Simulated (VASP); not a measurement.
The system is ZnPt.

```xyz
2
Lattice="2.8640 0.0000 0.0000 0.0000 2.8640 0.0000 0.0000 0.0000 3.5100" Properties=species:S:1:pos:R:3 pbc="T T T"
Pt    0.0000    0.0000    0.0000
Zn    1.4320    1.4320    1.7550
```

Base run:

```yaml
Program: VASP 6.6.1
Functional: PBEsol
Potentials_or_basis: VASP PAW PBE potentials, release 64 (Pt, Zn)
Cutoff: 520 eV
k_mesh: 9 × 9 × 8
Occupations: fermi-dirac, width 0.05 eV
Spin: no spin polarisation
```

Its results: pressure -5.4 GPa.

Problem. The run is repeated on the same cell with these changes: functional from PBEsol to RPBE. What comes out?

Solution. Pressure 7.1 GPa.

RPBE binds less tightly than PBEsol, so the same cell stands under more pressure.

Caveats: the PAW data sets were made with another functional, which shifts forces and pressure a little.

Wall time of the runs with 2 atoms in the input: PBEsol band structure, 2 min; RPBE band structure, 2.1 min. They ran on one MPI rank of AMD EPYC 7571. This isn't a like-for-like benchmark. The hosts were shared with other jobs, which can slow a run.
